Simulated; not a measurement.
The system is CrAgS2.

```
CELL_PARAMETERS angstrom
1.74870 1.00961 6.82700
-1.74870 1.00961 6.82700
0.00000 -2.01922 6.82700
ATOMIC_POSITIONS crystal
Ag 0.84400 0.84400 0.84400
Cr 0.00000 0.00000 0.00000
S 0.26590 0.26590 0.26590
S 0.72870 0.72870 0.72870
```

Base run:

| Item | Value |
| --- | --- |
| Program | unnamed code |
| Functional | LDA |
| Potentials or basis | built-in PAW |
| Cutoff | 420 eV (not typed: the program's choice for these potentials) |
| k mesh | 9 × 9 × 9 |
| Occupations | gaussian, width 0.02 eV |
| Spin | collinear spin, ferromagnetic start |
| Starting moments | [0.0, 3.0, 0.0, 0.0] μB |

Its results: band gap on the k mesh 0.43 eV, indirect (least direct gap 0.65 eV); net moment 3.00 μB per cell; site moments Ag +0.01; Cr +2.64; S -0.01, -0.05 μB.

Q: The run is repeated on the same cell with these changes: functional from LDA to PBEsol; occupations from gaussian, width 0.02 eV to gaussian, width 0.01 eV. What comes out?

A: Band gap on the k mesh 0.63 eV, indirect (least direct gap 0.78 eV); net moment 3.00 μB per cell; site moments Ag +0.01; Cr +2.66; S -0.02, -0.06 μB.

Caveats: odd divisions of the mesh miss points on the zone boundary, where band edges often lie, so the gap on the mesh can be too wide; a cell with one magnetic atom can't hold antiferromagnetic order, which such compounds often take; the gap is small at this level, which inflates the dielectric constant (some runs).

A k mesh can miss the band edges.

Run times: of two timed runs behind this (inputs of 4 atoms), the shorter needed 26 s of wall time and the longer 7.8 min, on 2 threads of Arm Neoverse V2. Among them: LDA single point, 26 s. Launch command: `dft run input.yaml --threads 2 --pin off --max-ram 5632MiB --backend cpu --events-out ev --progress --plain --runs-dir out`. The hosts were shared, so the times are rough. The program was a development build.
